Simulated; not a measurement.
How Ta$_{2}$C stores the work of compression

Computed with DFT PBE, scalar-relativistic, plane waves, PAW. Settings: 420 eV cutoff, 15×15×8 k-mesh, Gaussian smearing of 0.10 eV, no spin polarisation.

Starting point, cell and atoms relaxed:

```
CELL_PARAMETERS angstrom
3.12161 0.00000 0.00000
-1.56081 2.70339 0.00000
0.00000 0.00000 4.96161
ATOMIC_POSITIONS crystal
Ta 0.33333 0.66667 0.25289
Ta 0.66667 0.33333 0.74711
C 0.00000 0.00000 0.00000
```

Cell and atoms were relaxed at each target pressure within the start's symmetry (P-3m1), at zero temperature; other phases can be more stable under pressure. H = E + PV with P the target; E is the free energy at the smearing used, whose derivative the pressure is, per atom and counted from zero pressure.

Spin–orbit coupling is left out, which can shift energies with elements as heavy as these.

```
P (GPa) V (Å³/atom) E − E0 (meV) H − H0 (meV)
      0       13.957           0.0           0.0
      2       13.852           0.7         173.6
      5       13.701           4.0         431.5
     10       13.466          14.9         855.4
     20       13.052          53.4        1682.7
     40       12.377         178.0        3268.2
```

Q: Thermodynamics gives dH/dP = V along a relaxed path. Integrate V over P by the trapezoid rule and compare with the computed enthalpies.

A: With 1 eV/Å³ = 160.22 GPa, each step adds the mean volume times ΔP / 160.22:
| P (GPa) | ∫V dP (meV) | H − H0 (meV) | difference (meV) |
| --- | --- | --- | --- |
| 2 | 173.6 | 173.6 | 0.0 |
| 5 | 431.5 | 431.5 | 0.0 |
| 10 | 855.4 | 855.4 | 0.0 |
| 20 | 1683.0 | 1682.7 | 0.3 |
| 40 | 3270.2 | 3268.2 | 2.0 |

V(P) curves upward, so the trapezoid rule runs high; integrating a smooth curve through the same points puts that excess at about 2.2 meV at 40 GPa, against the 2.0 meV found.

Q: At 40 GPa, how much of the enthalpy change is stored energy and how much is the PV term?

A: E rises by 178 meV/atom and PV is 40 × 12.377 / 160.22 = 3090 meV/atom, so PV makes 95 % of ΔH. So between rival structures at high pressure a small difference in volume can outweigh the difference in energy: 1 % of this volume is worth 30.9 meV/atom at this pressure.

Q: What bulk modulus do the lowest pressures give?

A: From the pressures that the runs reached, -2.01 GPa (14.070 Å³) and 2.02 GPa (13.852 Å³), B = −ΔP/Δln V = 4.03 / 0.0156 = 258 GPa, a mean over that range.

Cost: 7 of the runs behind this (inputs of 3 atoms) took 32 to 67 s of wall time each (median 36 s), on one thread of Intel Xeon Platinum 8488C (Sapphire Rapids), where recorded. Among them: PBE cell relaxation, 67 s. Launch command of the longest: `dft run input.yaml --threads 1 --pin off --max-ram 3072MiB --backend cpu --events-out ev --progress --plain --runs-dir out`. Some hosts were shared, and the program was a development build.
